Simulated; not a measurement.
Field gradients at the nuclei of CaSnO$_{3}$

```yaml
crystal:
  lattice:
    - [3.94500, 0.00000, 0.00000]
    - [0.00000, 3.94500, 0.00000]
    - [0.00000, 0.00000, 3.94500]
  atoms:
    - { symbol: Ca, position: [0.00000, 0.00000, 0.00000] }
    - { symbol: Sn, position: [0.50000, 0.50000, 0.50000] }
    - { symbol: O, position: [0.50000, 0.50000, 0.00000] }
    - { symbol: O, position: [0.00000, 0.50000, 0.50000] }
    - { symbol: O, position: [0.50000, 0.00000, 0.50000] }
```

Atom numbers follow the list: Ca1, Sn2, O3, O4, O5.

The cell comes from COD entry 1541644, which wasn't checked; take it as a given geometry. It is an old determination, and later ones may differ.

Levels of theory: DFT, PBE, all-electron PAW with datasets made for the crystal, scalar-relativistic; DFT, PBE, PAW with the program's default frozen-core files, scalar-relativistic.

For the crystal-made all-electron datasets (AE datasets): a Γ-centred 6×6×6 k mesh, Fermi–Dirac smearing of 0.01 eV, cutoff 480 eV (chosen by the program for this cell), no spin polarisation. PAW takes a cutoff of 420 eV at this cell. The runs share mesh, smearing and spin set-up.

Spin–orbit coupling is left out, which moves gradients at and beside heavy atoms by some per cent and at worst by a factor of two.

Vzz is the principal value of largest size of the traceless field-gradient tensor, in 10²¹ V/m², and η = (Vxx − Vyy)/Vzz with |Vzz| ≥ |Vyy| ≥ |Vxx|.

| site | site symmetry | Vzz (η), AE datasets | Vzz (η), PAW |
| --- | --- | --- | --- |
| Ca1 | m-3m | 0 (under 0.004) | 0 (under 0.004) |
| Sn2 | m-3m | 0 (under 0.004) | 0 (under 0.004) |
| O3 | 4/mm.m | 6.77 (η = 0.00) | 6.85 (η = 0.00) |

The Cartesian tensor at O3 from AE datasets, in 10²¹ V/m²:

```
-3.38  0.00  0.00
 0.00 -3.38  0.00
 0.00  0.00  6.77
```

(1) Taking Q(O-17) = -0.0256 b, what quadrupole coupling constant follows at O3 from AE datasets?

Answers

(1) Cq = eQVzz/h = 24.180 MHz × -0.0256 × (6.77) = -4.19 MHz.

Of two timed runs behind this (inputs of 5 atoms), the shorter needed 17 s of wall time and the longer 20 s, on 2 threads (processor not recorded). The program was a development build.
